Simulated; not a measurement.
# Field gradients of Zr3N4 from run to run

Cell of run 1: an entry of the Crystallography Open Database (COD), atoms as given.

Space group I-43d (No. 220); a = 6.7400 Å.

```csv
site,Wyckoff,site symmetry,x,y,z
Zr,12a,-4..,0.3750,0.0000,0.2500
N,16c,.3.,0.0630,0.0630,0.0630
```

One atom of each set is listed; the run and its k-mesh use a cell of 14 atoms with edges of 5.84, 5.84, 5.84 Å.

Relaxed positions (PBE, cell held):

Zr (0.3750, 0.0000, 0.2500)
N (0.0687, 0.0687, 0.0687)

All runs are DFT with the program (plane waves and PAW, scalar-relativistic unless spin–orbit coupling is named, Γ-centred meshes, Fermi–Dirac smearing where given) in this cell.

Run 1: PBE, gradients read without the response of the cores, atoms as given; 420 eV, 6×6×6 k-points, smearing 0.02 eV.
Run 2: PBE, gradients read without the response of the cores, atoms relaxed; 420 eV, 6×6×6 k-points, smearing 0.02 eV.
Run 3: r2SCAN, gradients read without the response of the cores, at the relaxed atoms; 500 eV, 6×6×6 k-points, smearing 0.02 eV.

```
run   Zr V_zz (η)   N V_zz (η)
  1  13.90 (0.00)  0.91 (0.00)
  2             ?            ?
  3  10.05 (0.00)  0.63 (0.00)
```

V_zz in 10²¹ V/m².

Problem. Estimate the row of run 2.

Solution. Zr: 9.92 (0.00); N: 0.59 (0.00). It lies nearest to run 3, from whose tensors on these sites it differs by 0.13 at most (largest principal value of the difference, on Zr). Taken one at a time, the positions of the atoms (as given or relaxed) move the tensors on these sites by up to 3.98 (largest principal value of the change, on Zr), the functional (r2SCAN with its higher cutoff) by 0.13 (Zr).

Without spin–orbit coupling (the program notes it for Zr) the gradients can shift by some per cent, and by up to a factor of two, as the program warns. In runs 1, 2 the gap is small for the k-mesh or the smearing, and small gradients can still move by 0.1 × 10²¹ V/m² or more. In run 1 the atoms aren't at the calculated equilibrium (largest force 0.32 eV/Å). The cell isn't the equilibrium one in run 1 (calculated pressure 8 GPa), and the entry's cell may itself be off.

Run times: 3 timed runs behind this (inputs of 14 atoms) took 10 to 28 s of wall time each, on one thread of AMD EPYC 9R14 (Zen 4). Launch command: `dft run input.yaml --threads 1 --pin off --max-ram 3072MiB --backend cpu --events-out ev --progress --plain --runs-dir out`. The hosts were shared, so the times are rough. The program was a development build.
